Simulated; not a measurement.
# Relaxing ScTe

Level of theory: DFT PBE, scalar-relativistic, plane waves, PAW. Cutoff 420 eV, Γ-centred k mesh, Gaussian smearing, no spin polarisation in the final step.

The start is a database structure of ScTe, space group P6_3/mmc (No. 194).

```yaml
crystal:
  lattice:
    - [4.12200, 0.00000, 0.00000]
    - [-2.06100, 3.56976, 0.00000]
    - [0.00000, 0.00000, 6.73500]
  atoms:
    - { symbol: Sc, position: [0.00000, 0.00000, 0.00000] }
    - { symbol: Sc, position: [0.00000, 0.00000, 0.50000] }
    - { symbol: Te, position: [0.33333, 0.66667, 0.25000] }
    - { symbol: Te, position: [0.66667, 0.33333, 0.75000] }
```

Steps on the 12×12×8 mesh (4 atoms). 5 of 6 steps are shown, and the free energy counts from the last. Trial steps that were taken back and renewals of the plane-wave basis can be among the rows.

| step | ΔF (meV/atom) | V (Å³/atom) | P (GPa) |
| --- | --- | --- | --- |
| 1 | 11.6 | 24.78 | 2.96 |
| 2 | 9.5 | 26.87 | -2.49 |
| 3 | 0.4 | 25.85 | -0.26 |
| 4 | 0.2 | 25.72 | 0.02 |
| 6 | 0.0 | 25.71 | 0.00 |

A final relaxation ran on a 12×12×8 mesh. The relaxed crystal, P6_3/mmc (No. 194):

```cif
data_structure
_symmetry_space_group_name_H-M 'P6_3/mmc'
_symmetry_Int_Tables_number 194
_cell_length_a 4.1229
_cell_length_b 4.1229
_cell_length_c 6.9873
_cell_angle_alpha 90.000
_cell_angle_beta 90.000
_cell_angle_gamma 120.000
_cell_volume 102.86
loop_
_atom_site_label
_atom_site_type_symbol
_atom_site_symmetry_multiplicity
_atom_site_Wyckoff_symbol
_atom_site_fract_x
_atom_site_fract_y
_atom_site_fract_z
_atom_site_occupancy
Sc1 Sc 2 a 0.00000 0.00000 0.00000 1
Te1 Te 2 c 0.33333 0.66667 0.25000 1
```

```
Volume per atom          : 25.71 Å³
Density                  : 5.57 g/cm³
Energy over the elements : -1.17 eV/atom
Gap on the 12×12×8 mesh  : 0 eV (a metal)
```

Formation energies are uncorrected and refer to the elements' standard structures at the same level.

The final run used a 12×12×8 mesh on its 4-atom cell and 0.10 eV smearing. For metals, differences of a few meV/atom aren't resolved. Spin–orbit coupling is left out.

A structure relaxed within its symmetry needn't be a true minimum.

Cost: 2 runs of about 1.8 core-minutes in all, on Arm Neoverse V2 (shared hosts).